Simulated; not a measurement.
Runs of the program on Ta2CN. Symmetry: P4/mmm, No. 123, tetragonal system. The conventional cell has a = 3.147 Å, b = 3.147 Å, c = 4.458 Å, α = 90.00°, β = 90.00°, γ = 90.00°. Ta (site symmetry 4/mmm) is surrounded by 4 C at 2.23 Å and 2 N at 2.23 Å. Ta (site symmetry 4/mmm) is surrounded by 4 N at 2.23 Å and 2 C at 2.23 Å. Around N (site symmetry 4/mmm) lie 6 Ta at 2.23 Å. Around C (site symmetry 4/mmm) lie 6 Ta at 2.23 Å. The cell comes from a database or a generator and needn't be the stable form of this composition.

```tsv
level	share of exact exchange	gap on the mesh (eV)	pressure (GPa)
r2SCAN0 form with a typed share of exact exchange	0.35	none	-12.7
r2SCAN0 form with a typed share of exact exchange	0.1	none	-7.5
r2SCAN0 form with a typed share of exact exchange	0.15	none	-8.5
r2SCAN0	0.25	none	(b)
r2SCAN0 form with a typed share of exact exchange	0.5	none	(a)
r2SCAN0 form with a typed share of exact exchange	0	none	-5.3
```

Alike in all rows: task single point; potentials or basis built-in PAW; no spin polarisation; cell as given; k mesh 5 × 5 × 4; cutoff (eV) 500; smearing fermi-dirac 0.05 eV; the mesh is coarse, so values aren't converged.

**Question.** Estimate the missing entries.

**Answer.** (a) -15.7; (b) -10.6.

Caveats: all runs use coarse meshes; the PAW data sets come from PBE, with cores solved anew for the run's functional, which leaves a small shift of forces and pressure; the thresholds are loose for stress (some runs).

A k mesh can miss the band edges, and the runs leave out spin-orbit coupling on Ta.

A gap of «none» marks a metal or a gap under the smearing width.

Cost: 6 timed runs behind this (inputs of 4 atoms) needed 4.6 s to 2.2 min of wall time each (median 52 s), on 2 threads of AMD EPYC 7R43 (Zen 3). For example: r2SCAN0 single point, 41 s. Launch command: `dft run input.yaml --threads 2 --pin off --max-ram 5632MiB --backend cpu --events-out ev --progress --plain --runs-dir out`. The hosts were shared, and the program was a development build.
